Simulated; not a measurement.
Input file:

```yaml
crystal:
  lattice:
    - [2.9758953456, 0.0640037558, -0.0412775715]
    - [-1.4325187943, 2.4513239068, -0.0403406189]
    - [-0.0391716, -0.0668205, 2.8694313]
  atoms:
    - { symbol: Nb, position: [0.0093874534, 0.0108361258, 0.4994050179] }
    - { symbol: "N", position: [0.6572792133, 0.3224972075, 0.0005949821] }
basis:
  ecutwfc: 420
kpoints:
  mp_grid: { grid: [14, 14, 12] }
hamiltonian:
  xc: pbe
scf:
  occupations: { method: gaussian, width: 0.1 }
output:
  forces: true
  stress: true
  eigenvalues: true
```

Command:
```bash
dft run input.yaml --threads 1 --pin off --max-ram 1331MiB --backend cpu --events-out ev --progress --plain --runs-dir out
```

Computed with DFT PBE, scalar-relativistic, plane waves, PAW.

Part of what the program printed, abridged (iterations and final results):

```
SCF iter   1: F=—  HF=-4938.432688 eV  |F-HF|=—  |Δ(HF+E_count)|=         —  Δρ=8.22e-3  dr2=4.33e-3  ethr=1.77e-3  ⟨swp⟩=5.0  Hψ=75736  notcnv=0
SCF iter   2: F=—  HF=-4938.434062 eV  |F-HF|=—  |Δ(HF+E_count)|=   1.37e-3  Δρ=4.78e-3  dr2=1.66e-3  ethr=2.41e-5  ⟨swp⟩=2.0  Hψ=28298  notcnv=0
SCF iter   3: F=—  HF=-4938.434784 eV  |F-HF|=—  |Δ(HF+E_count)|=   7.22e-4  Δρ=3.92e-4  dr2=1.73e-5  ethr=9.21e-6  ⟨swp⟩=2.9  Hψ=26396  notcnv=0
SCF iter   4: F=—  HF=-4938.434796 eV  |F-HF|=—  |Δ(HF+E_count)|=   1.20e-5  Δρ=7.32e-5  dr2=4.47e-7  ethr=9.64e-8  ⟨swp⟩=2.0  Hψ=24759  notcnv=0
SCF iter   5: F=-4938.434796 eV  HF=-4938.434796 eV  |F-HF|=7.64e-11  |Δ(HF+E_count)|=   2.74e-7  Δρ=1.72e-5  dr2=3.16e-8  ethr=2.48e-9  ⟨swp⟩=2.0  Hψ=21311  notcnv=0
SCF iter   6: F=-4938.434796 eV  HF=-4938.434796 eV  |F-HF|=2.15e-10  |Δ(HF+E_count)|=   1.06e-8  Δρ=3.58e-6  dr2=1.60e-9  ethr=1.76e-10  ⟨swp⟩=2.0  Hψ=51483  notcnv=0
SCF 1 converged in 6 iterations: F = -4938.434796 eV  dr2 = 1.60e-9
SCF converged after 6 iterations
Free energy (F): -4938.434796 eV
Harris-Foulkes:  -4938.434796 eV  (|F-HF|=2.15e-10)
Internal energy: -4938.433696 eV  (E = F + TS)
E sigma→0 (E₀):  -4938.434246 eV
Entropy (-TS):   -0.001100 eV (-0.550 meV/atom)
Fermi energy:    19.695308 eV
--- Per-component energies (eV) ---
  E_band       = -11.642016
  E_kinetic    = 529.619828
  E_local      = -733.265871  (includes V_loc(G=0)·N_el)
  E_nonlocal   = 163.290036
  E_hartree    = 223.402480
  E_xc         = -237.786317
  E_vxc        = -292.322393  (∫ρ·V_xc dr)
  E_paw        = -3200.017270  (= ΣΔE_a)
  E_vpaw       = -125.768064  (= ΣTr[D̂ρ^β])
  E_aug_tail   = 0.000101  (compensation charges beyond the density's cutoff)
  E_ewald      = -1683.676683
  E_smearing   = -0.001100  (= −TS)
--- Forces (eV/Å), atoms counted from 1 ---
  atom   1  Nb    -0.22939589    -0.50461327     0.01720767
  atom   2  N      0.22939797     0.50461417    -0.01720813
--- Stress (GPa, compression-positive) ---
        6.841669      -9.394274       6.400634
       -9.394274      19.957852      10.503535
        6.400635      10.503537       8.289773
  P = ⅓ Tr σ = 11.6964 GPa (116.964 kbar)
--- Band table (eV; the first three rows and the last of 1180) ---
  k-point 0: bands = ["-35.8862", "-11.6191", "-11.4166", "-11.2736", "2.7984", "15.0272", "15.6078", "15.7058", "17.1571", "22.1620", "22.3843", "22.9736", "23.6506"]
  k-point 1: bands = ["-35.8784", "-11.7038", "-11.4101", "-11.2674", "2.9363", "15.0633", "15.3522", "15.6960", "17.4474", "21.4061", "22.1979", "23.1681", "23.8680"]
  k-point 2: bands = ["-35.8571", "-11.9298", "-11.3917", "-11.2503", "3.3190", "14.5252", "15.2335", "15.8559", "18.1934", "20.4474", "21.4080", "23.6118", "24.1478"]
  k-point 1179: bands = ["-35.5817", "-12.4404", "-12.3861", "-11.5500", "4.2324", "12.8652", "13.9450", "14.1339", "19.8575", "23.5056", "23.8925", "24.8305", "26.0492"]
```

Self-consistency was reached.

Run time: the PBE single point behind this (2 atoms in its input) took 49 s of wall time on one thread (processor not recorded). The program was a development build.
